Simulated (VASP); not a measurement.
# WO3 (P4/nmm) in VASP: convergence with k mesh

Aim: find how far k mesh must go before the results for WO3 settle, at r2SCAN. This setting moves, with any that are tied to it; all else stays.

Everything below comes from runs of VASP 6.6.1. Logs are shortened: lines on timing, memory, paths and dates and some standing lists are left out, and cuts for length are marked.

### 1 The structure

Symmetry: P4/nmm, No. 129, tetragonal system. The conventional cell has a = 5.303 Å, b = 5.303 Å, c = 3.935 Å, α = 90.00°, β = 90.00°, γ = 90.00°. Around W (site symmetry 4mm) lie 5 O at 1.73 to 1.89 Å. O (site symmetry 4mm) has 1 W at 1.73 Å as nearest neighbours. O (site symmetry 2/m) is surrounded by 2 W at 1.89 Å.

### 2 With k mesh 1 × 1 × 2

Contents of INCAR:

```
  PREC = Accurate
  ENCUT = 900
  EDIFF = 1E-7
  ISMEAR = 0
  SIGMA = 0.02
  LREAL = False
  LASPH = True
  NELM = 100
  ALGO = Normal
  ISIF = 2
  LWAVE = False
  LCHARG = False
  METAGGA = R2SCAN
  LMIXTAU = True
  NBANDS = 42
```

Contents of KPOINTS:

```
Automatic mesh
0
Gamma
  1 1 2
```

Contents of POSCAR:

```
WO3
1.0
    5.3031000000      0.0000000000      0.0000000000
    0.0000000000      5.3031000000      0.0000000000
    0.0000000000      0.0000000000      3.9348000000
W O
2 6
Direct
    0.0000000000      0.5000000000      0.0664000000
    0.5000000000      0.0000000000      0.9336000000
    0.0000000000      0.5000000000      0.5060000000
    0.5000000000      0.0000000000      0.4940000000
    0.2500000000      0.2500000000      0.0000000000
    0.7500000000      0.2500000000      0.0000000000
    0.7500000000      0.7500000000      0.0000000000
    0.2500000000      0.7500000000      0.0000000000
```

Potentials or basis: VASP PAW PBE potentials, release 64 (W_sv, O_h).

Started as:

```
cat potpaw_PBE.64/W_sv/POTCAR potpaw_PBE.64/O_h/POTCAR > POTCAR
mpirun -np 1 vasp_std > vasp.out
```

OUTCAR:

```text
PREC = Accurate
   ENCUT = 900
   EDIFF = 1E-7
   ISMEAR = 0
   LREAL = False
   LASPH = True
   NELM = 100
   ISIF = 2
   METAGGA = R2SCAN

 Found      2 irreducible k-points:

 Following reciprocal coordinates:
            Coordinates               Weight
  0.000000  0.000000  0.000000      1.000000
  0.000000  0.000000  0.500000      1.000000
   k-points           NKPTS =      2   k-points in BZ     NKDIM =      2   number of bands    NBANDS=     42
   number of dos      NEDOS =    301   number of ions     NIONS =      8
   total plane-waves  NPLWV = 116640
   dimension x,y,z NGX =    54 NGY =   54 NGZ =   40
   dimension x,y,z NGXF=   108 NGYF=  108 NGZF=   80
   ions per type =               2   6
   NGX,Y,Z   is equivalent  to a cutoff of  16.93, 16.93, 16.90 a.u.
   NGXF,Y,Z  is equivalent  to a cutoff of  33.86, 33.86, 33.80 a.u.
 SYSTEM =  unknown system
   PREC   = accura    normal or accurate (medium, high low for compatibility)
   ISTART =      0    job   : 0-new  1-cont  2-samecut
   ICHARG =      2    charge: 1-file 2-atom 10-const
   ISPIN  =      1    spin polarized calculation?
   LNONCOLLINEAR =      F non collinear calculations
   LSORBIT =      F    spin-orbit coupling
   LASPH  =      T    aspherical Exc in radial PAW
   ENCUT  =  900.0 eV  66.15 Ry    8.13 a.u.  12.97 12.97  9.62*2*pi/ulx,y,z
   NELM   =    100;   NELMIN=  2; NELMDL= -5     # of ELM steps
   EDIFF  = 0.1E-06   stopping-criterion for ELM
   LREAL  =      F    real-space projection
   EDIFFG = 0.1E-05   stopping-criterion for IOM
   NSW    =      0    number of steps for IOM
   IBRION =     -1    ionic relax: 0-MD 1-quasi-New 2-CG
   NFREE  =      0    steps in history (QN), initial steepest desc. (CG)
   ISIF   =      2    stress and relaxation
[... 46 lines left out ...]
 cond. band min:       2.4534000109   @ k =   0.0000   0.0000   0.0000
 fundamental gap:      0.0437328410
 Fermi energy:         2.4319598617

 k-point     1 :       0.0000    0.0000    0.0000
  band No.  band energies     occupation
      1     -75.6588      2.00000
      2     -75.6574      2.00000
      3     -39.1760      2.00000
      4     -39.1724      2.00000
      5     -39.1615      2.00000
      6     -39.1615      2.00000
[... 34 lines left out ...]
     41       8.7067      0.00000
     42       8.7579      0.00000

 k-point     2 :       0.0000    0.0000    0.5000
  band No.  band energies     occupation
      1     -75.6584      2.00000
      2     -75.6571      2.00000
      3     -39.2278      2.00000
      4     -39.2234      2.00000
      5     -39.1591      2.00000
      6     -39.1591      2.00000
[... 34 lines left out ...]
     41      11.2052      0.00000
     42      11.4838      0.00000

------------------------ aborting loop because EDIFF is reached ----------------------------------------

  FORCE on cell =-STRESS in cart. coord.  units (eV):
  Direction    XX          YY          ZZ          XY          YZ          ZX
  --------------------------------------------------------------------------------------
  -------------------------------------------------------------------------------------
  Total        8.6781072      8.6781072      6.2890660      0.0000000      0.0000000      0.0000000
  in kB      125.6473400    125.6473400     91.0572309      0.0000000      0.0000000      0.0000000
  external PRESSURE =     114.1173037 kB  Pullay stress =       0.0000000 kB

 VOLUME and BASIS-vectors are now :
 -----------------------------------------------------------------------------
  energy-cutoff  :      900.00
  volume of cell :      110.66
      direct lattice vectors                 reciprocal lattice vectors
     5.303100000  0.000000000  0.000000000     0.188568950  0.000000000  0.000000000
     0.000000000  5.303100000  0.000000000     0.000000000  0.188568950  0.000000000
     0.000000000  0.000000000  3.934800000     0.000000000  0.000000000  0.254142523

 POSITION                                       TOTAL-FORCE (eV/Angst)
 -----------------------------------------------------------------------------------
      0.00000      2.65155      0.26127         0.000000     -0.000000      1.043217
      2.65155      0.00000      3.67353         0.000000     -0.000000     -1.043217
      0.00000      2.65155      1.99101         0.000000     -0.000000     -0.351228
      2.65155      0.00000      1.94379         0.000000     -0.000000      0.351228
      1.32577      1.32577      0.00000        -0.000000     -0.000000     -0.000000
      3.97732      1.32577      0.00000         0.000000      0.000000     -0.000000
      3.97732      3.97732      0.00000        -0.000000      0.000000     -0.000000
      1.32577      3.97732      0.00000        -0.000000     -0.000000     -0.000000
 -----------------------------------------------------------------------------------
    total drift:                                0.000000      0.000000     -0.000000

  FREE ENERGIE OF THE ION-ELECTRON SYSTEM (eV)
  ---------------------------------------------------
  free  energy   TOTEN  =      -151.2846245111 eV

  energy  without entropy=     -151.2804271391  energy(sigma->0) =     -151.28252583
```

OSZICAR:

```text
N       E                     dE             d eps       ncg     rms          rms(c)
DAV:   1     0.920678057663E+03    0.92068E+03   -0.49020E+04   168   0.241E+03
DAV:   2    -0.446733105294E+02   -0.96535E+03   -0.92902E+03   204   0.611E+02
DAV:   3    -0.189963266013E+03   -0.14529E+03   -0.13867E+03   222   0.210E+02
[... 21 lines left out ...]
DAV:  25    -0.151284606616E+03   -0.11374E-03   -0.34270E-05   168   0.488E-02    0.196E-02
DAV:  26    -0.151284622424E+03   -0.15807E-04   -0.41576E-06   200   0.204E-02    0.142E-02
DAV:  27    -0.151284622385E+03    0.38678E-07   -0.15087E-06   168   0.110E-02    0.201E-03
DAV:  28    -0.151284624449E+03   -0.20641E-05   -0.47849E-07   152   0.688E-03    0.482E-03
DAV:  29    -0.151284624511E+03   -0.61787E-07   -0.47319E-08    92   0.227E-03
   1 F= -.15128462E+03 E0= -.15128253E+03  d E =-.419737E-02
```

Run time: 3.3 min. Hardware: 1 thread of Intel Xeon Platinum 8259CL at 2.50GHz (Skylake/Cascade Lake), shared host; peak memory 0.37 GiB.

What came out:

```
Free energy            : -151.2846 eV
Pressure               : 11.4 GPa
Largest force          : 1.043 eV/Å
Band gap on the k mesh : 0.04 eV, indirect (least direct gap 0.05 eV)
```

### 3 With k mesh 2 × 2 × 2

INCAR is that of step 2.

Contents of KPOINTS:

```
Automatic mesh
0
Gamma
  2 2 2
```

POSCAR is that of step 2.

Potentials or basis: VASP PAW PBE potentials, release 64 (W_sv, O_h).

Started as:

```
cat potpaw_PBE.64/W_sv/POTCAR potpaw_PBE.64/O_h/POTCAR > POTCAR
mpirun -np 1 vasp_std > vasp.out
```

It took 5.3 min on 1 thread of Intel Xeon Platinum 8259CL at 2.50GHz (Skylake/Cascade Lake), shared host; peak memory 0.39 GiB.

Results:

* Free energy: -156.0404 eV
* Pressure: 5.0 GPa
* Largest force: 0.259 eV/Å
* Band gap on the k mesh: 0.86 eV, indirect (least direct gap 0.86 eV)

### 4 With k mesh 2 × 2 × 3

INCAR is that of step 3.

Contents of KPOINTS:

```
Automatic mesh
0
Gamma
  2 2 3
```

POSCAR is that of step 3.

Started as:

```
cat potpaw_PBE.64/W_sv/POTCAR potpaw_PBE.64/O_h/POTCAR > POTCAR
mpirun -np 1 vasp_std > vasp.out
```

Run time: 5.5 min. Hardware: 1 thread of Intel Xeon Platinum 8259CL at 2.50GHz (Skylake/Cascade Lake), shared host; peak memory 0.39 GiB.

Results:

| Quantity | Value |
| --- | --- |
| Free energy | -156.4654 eV |
| Pressure | 4.4 GPa |
| Largest force | 0.765 eV/Å |
| Band gap on the k mesh | 0.85 eV, indirect (least direct gap 0.86 eV) |

### 5 With k mesh 3 × 3 × 4

INCAR is that of step 4.

Contents of KPOINTS:

```
Automatic mesh
0
Gamma
  3 3 4
```

POSCAR is that of step 4.

Started as:

```
cat potpaw_PBE.64/W_sv/POTCAR potpaw_PBE.64/O_h/POTCAR > POTCAR
mpirun -np 1 vasp_std > vasp.out
```

It took 8 min on 1 thread of Intel Xeon Platinum 8259CL at 2.50GHz (Skylake/Cascade Lake), shared host; peak memory 0.41 GiB.

What came out:

| Property | Result |
| --- | --- |
| Free energy | -156.7475 eV |
| Pressure | 4.1 GPa |
| Largest force | 0.904 eV/Å |
| Band gap on the k mesh | 0.94 eV, indirect (least direct gap 0.94 eV) |

### 6 With k mesh 4 × 4 × 5

INCAR is that of step 5.

Contents of KPOINTS:

```
Automatic mesh
0
Gamma
  4 4 5
```

POSCAR is that of step 5.

Potentials or basis: VASP PAW PBE potentials, release 64 (W_sv, O_h).

Started as:

```
cat potpaw_PBE.64/W_sv/POTCAR potpaw_PBE.64/O_h/POTCAR > POTCAR
mpirun -np 1 vasp_std > vasp.out
```

It took 15 min on 1 thread of Intel Xeon Platinum 8259CL at 2.50GHz (Skylake/Cascade Lake), shared host; peak memory 0.46 GiB.

What came out:

| Property | Result |
| --- | --- |
| Free energy | -156.7842 eV |
| Pressure | 4.0 GPa |
| Largest force | 0.931 eV/Å |
| Band gap on the k mesh | 0.95 eV, indirect (least direct gap 0.96 eV) |

### 7 With k mesh 5 × 5 × 6

INCAR is that of step 6.

Contents of KPOINTS:

```
Automatic mesh
0
Gamma
  5 5 6
```

POSCAR is that of step 6.

Started as:

```
cat potpaw_PBE.64/W_sv/POTCAR potpaw_PBE.64/O_h/POTCAR > POTCAR
mpirun -np 1 vasp_std > vasp.out
```

Wall time 21 min (1 thread of Intel Xeon Platinum 8259CL at 2.50GHz (Skylake/Cascade Lake), shared host); peak memory 0.49 GiB.

What came out:

```yaml
Free_energy: -156.7911 eV
Pressure: 4.0 GPa
Largest_force: 0.938 eV/Å
Band_gap_on_the_k_mesh: 0.96 eV, indirect (least direct gap 0.96 eV)
```

### 8 With k mesh 6 × 6 × 8

INCAR is that of step 7.

Contents of KPOINTS:

```
Automatic mesh
0
Gamma
  6 6 8
```

POSCAR is that of step 7.

Started as:

```
cat potpaw_PBE.64/W_sv/POTCAR potpaw_PBE.64/O_h/POTCAR > POTCAR
mpirun -np 1 vasp_std > vasp.out
```

Wall time 40 min (1 thread of Intel Xeon Platinum 8259CL at 2.50GHz (Skylake/Cascade Lake), shared host); peak memory 0.63 GiB.

Results:

```yaml
Free_energy: -156.7928 eV
Pressure: 4.0 GPa
Largest_force: 0.940 eV/Å
Band_gap_on_the_k_mesh: 0.96 eV, indirect (least direct gap 0.97 eV)
```

### 9 With k mesh 7 × 7 × 9

INCAR is that of step 8.

Contents of KPOINTS:

```
Automatic mesh
0
Gamma
  7 7 9
```

POSCAR is that of step 8.

Potentials or basis: VASP PAW PBE potentials, release 64 (W_sv, O_h).

Started as:

```
cat potpaw_PBE.64/W_sv/POTCAR potpaw_PBE.64/O_h/POTCAR > POTCAR
mpirun -np 1 vasp_std > vasp.out
```

Wall time 46 min (1 thread of Intel Xeon Platinum 8259CL at 2.50GHz (Skylake/Cascade Lake), shared host); peak memory 0.62 GiB.

What came out:

```
Free energy            : -156.7931 eV
Pressure               : 4.0 GPa
Largest force          : 0.940 eV/Å
Band gap on the k mesh : 0.96 eV, indirect (least direct gap 0.97 eV)
```

### 10 Summary

```
   k mesh  energy less the tightest run, at zero smearing (meV/atom)  pressure (GPa)  largest force (eV/Å)  gap on the mesh (eV)  SCF cycles  CPU time (s)  peak memory (GiB)
1 × 1 × 2                                                     688.82           11.41                 1.043                 0.044          29           190               0.37
2 × 2 × 2                                                      94.08            5.00                 0.259                 0.855          23           320               0.39
2 × 2 × 3                                                      40.96            4.45                 0.765                 0.853          23           330               0.39
3 × 3 × 4                                                       5.69            4.06                 0.904                 0.937          24           480               0.41
4 × 4 × 5                                                       1.10            4.05                 0.931                 0.953          24           870               0.46
5 × 5 × 6                                                       0.25            4.04                 0.938                 0.956          24          1200               0.49
6 × 6 × 8                                                       0.03            4.05                 0.940                 0.957          24          2300               0.63
7 × 7 × 9                                                       0.00            4.03                 0.940                 0.958          24          2600               0.62
```

Against the tightest run, the energy stays within 1 meV/atom from 5 × 5 × 6 on; the pressure stays within 0.1 GPa from 3 × 3 × 4 on; the largest force stays within 0.005 eV/Å from 5 × 5 × 6 on; the gap on the mesh stays within 0.01 eV from 4 × 4 × 5 on. Meshes of other sizes hit other points, so gaps and Fermi surfaces needn't settle smoothly. The tightest run that finished is the yardstick and may itself not be fully converged.

Caveats: the cutoff is under 1.25 times the usual one of these potentials, so pressure, stress and relaxed cells hold a basis-set (Pulay) error; the PAW data sets were made with another functional, which shifts forces and pressure a little; spin-orbit coupling is left out, which moves the levels of the heavy elements; an odd mesh through Γ misses points on the zone boundary, where band edges often lie; the cell was measured hot, at 1200 K.
